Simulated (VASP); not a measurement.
TiSeS under changes of volume

One of the cells (22.149 Å³/atom); the others are scaled copies at fixed shape and fractional positions:

```
Se Ti S
1.0
     3.51137    0.00000    0.00000
    -1.75568    3.04094    0.00000
     0.00000    0.00000    6.22283
Se Ti S
1 1 1
Direct
  0.66667 0.33333 0.24321
  0.33333 0.66667 0.98598
  0.00000 0.00000 0.77081
```

The cell comes from a database or a generator and needn't be the stable form of this composition.

| Property | Result |
| --- | --- |
| Program | VASP 6.6.1 |
| Functional | PBE |
| Potentials or basis | VASP PAW PBE potentials, release 64 (Se, Ti_sv, S) |
| Cutoff | 520 eV |
| k mesh | 9 × 9 × 5 |
| Occupations | fermi-dirac, width 0.05 eV |
| Spin | no spin polarisation |

| volume (Å³/atom) | energy over the lowest point (meV/atom) | pressure (GPa) | largest force (eV/Å) |
| --- | --- | --- | --- |
| 20.412 | 29.00 | 6.7 | 1.001 |
| 20.846 | 13.80 | 4.5 | 0.738 |
| 21.280 | ? | ? | ? |
| 22.149 | 0.00 | -0.9 | 0.166 |
| 22.583 | 4.35 | -2.3 | 0.305 |
| 23.017 | 12.46 | -3.7 | 0.486 |

Q: What does the run at 21.280 Å³/atom give?

A: Energy over the lowest point 4.26 meV/atom; pressure 2.5 GPa; largest force 0.494 eV/Å.

Worked out: A Birch-Murnaghan fit of order 3 (a polynomial in V^(-2/3)) to the other rows has its minimum at 21.91 Å³/atom with B0 = V·E''(V) = 82 GPa and B' = 4.1 at fixed shape and positions, which overstates the stiffness. It gives 4.26 meV/atom at 21.280 Å³/atom, against the run's 4.26, and -dE/dV = 2.5 GPa, against 2.5.

Energies are extrapolated to zero smearing.

Caveats: this functional lacks dispersion, which binds the layers, so the pressure and a relaxed spacing across them are unreliable; forces of over 1 eV/Å show positions far from the minimum, so gaps and moduli don't describe the material at rest (some runs).

Cost: 6 timed runs behind this (PBE equation of state; inputs of 3 atoms) needed 64 to 85 s of wall time each (median 69 s), on one MPI rank of Intel Xeon Platinum 8488C (Sapphire Rapids). Launch command: `mpirun -np 1 vasp_std > vasp.out`. The hosts were shared with other jobs.
